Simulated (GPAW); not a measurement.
The system is ZrSeS.

```xyz
3
Lattice="3.7500 0.0000 0.0000 -1.8750 3.2476 0.0000 0.0000 0.0000 6.2348" Properties=species:S:1:pos:R:3 pbc="T T T"
Zr    0.0000    0.0000    0.0780
Se    1.8750    1.0825    4.6972
S     0.0000    2.1651    1.4596
```

The cell comes from a database or a generator and needn't be the stable form of this composition.

| Quantity | Value |
| --- | --- |
| Program | GPAW 26.7.0 |
| Task | single point |
| Functional | PBE |
| Potentials or basis | GPAW PAW data sets (gpaw-data 1.2.1) |
| Cutoff | 600 eV |
| Basis | pw |
| k mesh | 8 × 8 × 5 |
| Occupations | fermi-dirac, width 0.05 eV |
| Spin | no spin polarisation |

On this cell: pressure 0.3 GPa; largest force 0.111 eV/Å; band gap on the k mesh 0.71 eV, indirect (least direct gap 1.27 eV).

The same run follows on a disturbed copy (atoms moved at random, drawn with an rms of 0.05 Å):

```
Zr Se S
1.0
     3.75002    0.00000    0.00000
    -1.87501    3.24762    0.00000
     0.00000    0.00000    6.23482
Zr Se S
1 1 1
Direct
  0.99001 0.97891 0.01503
  0.66344 0.33596 0.75687
  0.34047 0.66314 0.23098
```

**Question.** What does the disturbed cell give?

**Answer.** The energy moves by +6.1 meV/atom; pressure 1.4 GPa; largest force 0.408 eV/Å; band gap on the k mesh 0.74 eV, indirect (least direct gap 1.28 eV).

Forces on the atoms (eV/Å):
```
Zr   0.093  0.223 -0.064
Se   0.136 -0.144 -0.263
S   -0.229 -0.079  0.328
```

Stress tensor (GPa, compression positive):
```
 0.86  0.42 -1.10
 0.42  0.79  0.26
-1.10  0.26  2.44
```

Caveats: an odd mesh through Γ misses points on the zone boundary, where band edges often lie; this functional lacks dispersion, which binds the layers, so the pressure and a relaxed spacing across them are unreliable (some runs).

Of two timed runs behind this (PBE single point; inputs of 3 atoms), the shorter needed 47 s of wall time and the longer 2.9 min, on one thread of Arm Neoverse V2. The hosts were shared with other jobs, which can slow a run.
